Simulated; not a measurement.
BeTe (P6_3mc), zone-centre modes

These are results of DFT PBE, scalar-relativistic, plane waves, PAW, not measurements. Settings: plane waves to 420 eV, k-mesh 12×12×4 (Γ-centred), Gaussian smearing 0.05 eV. No spin polarisation.

Zero of the scan (relaxed at this level; this wurtzite form isn't the usual structure):

```
Be Te
1.0
     3.99041    0.00000    0.00000
    -1.99521    3.45580    0.00000
     0.00000    0.00000    6.58570
Be Te
2 2
Direct
  0.66667 0.33333 0.50067
  0.33333 0.66667 0.00067
  0.66667 0.33333 0.87433
  0.33333 0.66667 0.37433
```

Harmonic modes by finite displacements of 0.02 Å, without the LO–TO term.

Question: At this geometry, is the structure stable against these modes?

Answer: Yes: no mode is imaginary beyond 10 cm⁻¹, and only the three translations lie near zero.

Question: List the wavenumbers in cm⁻¹.

Answer: 0, 0, 0, 68, 68, 157, 434, 434, 452, 456, 456, 493.

Cost: 1 run of about 2 core-minutes, on Arm Neoverse V1 (shared hosts).